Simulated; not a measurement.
CaBr₂: ⁷⁹Br nuclear quadrupole resonance

Cell: a Materials Project structure (computed, not necessarily an observed phase), whose atoms a relaxation with PBE at fixed cell left in place.

```xyz
6
Lattice="6.8081 0.0000 0.0000 0.0000 6.8081 0.0000 0.0000 0.0000 4.3799" Properties=species:S:1:pos:R:3 pbc="T T T"
Ca    0.0000    0.0000    0.0000
Ca    3.4041    3.4041    2.1899
Br    5.4620    1.3461    2.1899
Br    4.7502    4.7502    0.0000
Br    2.0580    2.0580    0.0000
Br    1.3461    5.4620    2.1899
```

Atoms are numbered from 1 in the order listed; like atoms form one site, named after its first atom.

Level of theory: DFT, PBE, plane waves and PAW, scalar-relativistic, 420 eV cutoff, Γ-centred 5×5×8 k-points, Fermi–Dirac smearing 0.01 eV.

⁷⁹Br: I = 3/2, Q = 308.7 mb (year-2017 value). Static lattice, zero field.

Task: At which frequencies do the ⁷⁹Br NQR lines lie?

Result: For I = 3/2 there is one line, ν = (|C_Q|/2)(1 + η²/3)^½.

| site | atoms | V_zz (10²¹ V/m²) | C_Q (MHz) | η | line frequencies (MHz) |
| --- | --- | --- | --- | --- | --- |
| Br | 3, 4, 5, 6 | -12.35 | -92.2 | 0.50 | 48.0 |

Task: And for ⁸¹Br (I = 3/2, Q = 257.9 mb) on Br?

Result: C_Q scales with Q to -77.0 MHz, with lines at 40.1 MHz.

At Br V_zz stands upright on the plane through its three neighbours (within 1°).

The relaxation (2 steps) took 44 s of wall time (44 s of CPU time) and 0.48 GiB at its peak, on 1 thread of Arm Neoverse N1 (aarch64; 36 cores open to the job, memory cap 3.0 GiB, no GPU), a shared host with a load of 0.9 a core.
